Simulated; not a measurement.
## Ir and its substituted relatives

All numbers below come from an electronic-structure code, DFT PBEsol, scalar-relativistic, plane waves, PAW. Run with 420 eV cutoff, 18×18×18 k-mesh, Gaussian smearing of 0.10 eV, no spin polarisation.

Reference structure (relaxed):

Space group Fm-3m (No. 225). a = 3.830 Å, b = 3.830 Å, c = 3.830 Å, α = 90.00°, β = 90.00°, γ = 90.00°
```tsv
atom	site	symmetry	x	y	z
Ir	4a	m-3m	0.0000	0.0000	0.0000
```

Each substitution replaces an element on all its sites; cell and atoms are then relaxed within the symmetry of the start. The crystals needn't be the stable forms of their compositions. Mesh and smearing follow each crystal's size and gap, and collinear spin was kept, from parallel moments, in Co alone; the others ran without spin polarisation.

Energies of formation count from the elements' standard states in the same functional (gases as molecules, bromine and mercury as crystals, carbon as graphite, phosphorus as black phosphorus), at zero temperature and without zero-point motion.

Spin-orbit coupling is left out, which matters for the bands and energies of heavy elements.

Question: Rank these by volume per atom, smallest first.
A. Co (Ir→Co)
B. Hf (Ir→Hf)
C. Mn (Ir→Mn)
D. Rh (Ir→Rh)
E. Ir (the start)
F. Pt (Ir→Pt)
G. Sn (Ir→Sn)

Answer: C (10.36 Å³), A (10.43 Å³), D (13.50 Å³), E (14.05 Å³), F (15.04 Å³), B (21.56 Å³), G (26.55 Å³).

Question: Rank them by formation energy in this structure, most negative first. Some lie within 10 meV/atom of each other, which is a tie at this accuracy.
A. Ir (the start)
B. Pt (Ir→Pt)
C. Mn (Ir→Mn)
D. Rh (Ir→Rh)
E. Co (Ir→Co)
F. Sn (Ir→Sn)
G. Hf (Ir→Hf)

Answer: D (0.000 eV/atom), A (0.002 eV/atom), B (0.005 eV/atom), E (0.020 eV/atom), F (0.027 eV/atom), G (0.071 eV/atom), C (0.087 eV/atom).

Run times: 14 of the runs behind this needed 1.6 to 70 s of wall time each (median 13 s), on 1 to 8 threads of Arm Neoverse V1 (where recorded). Some hosts were shared with other jobs. The program was a development build.
